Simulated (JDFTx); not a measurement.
MnSe, 2 atoms in the cell. It takes space group Fm-3m (No. 225, cubic). The conventional cell has a = 5.469 Å, b = 5.469 Å, c = 5.469 Å, α = 90.00°, β = 90.00°, γ = 90.00°. Se (site symmetry m-3m) is surrounded by 6 Mn at 2.73 Å. Mn (site symmetry m-3m) is surrounded by 6 Se at 2.73 Å. The cell is a database's computed one.

| Property | Result |
| --- | --- |
| Program | JDFTx 1.7.0 (patched build) |
| Task | single point |
| Functional | LDA |
| Potentials or basis | PseudoDojo-SR-LDA-0.4.1-standard |
| Cutoff | 1306 eV |
| Density cutoff | 10449 eV |
| k mesh | 5 × 5 × 5 |
| Occupations | fermi-dirac, width 0.05 eV |
| Spin | collinear spin, ferromagnetic start |
| Starting moments | [0.0, 4.0] μB |
| Density cutoff over wavefunction cutoff | 8 |
| Max SCF steps | 100 |
| SCF threshold on the energy | 1e-09 Ha |
| Solver of the electrons | scf |
| Further solve for the empty bands | yes |

Potentials or basis: PseudoDojo-SR-LDA-0.4.1-standard.

Launch:

```console
$ jdftx -c 1 -i MnSe.in -o MnSe.out
```

Hardware: 1 thread of Arm Neoverse V2, on a shared host.

Problem. Estimate the wall time of this run.

Solution. Wall time 2.3 min on 1 thread of Arm Neoverse V2 (shared host), peak memory 0.24 GiB. Counts: scf iterations 12, bands 25, k points 10, plane waves 4383.
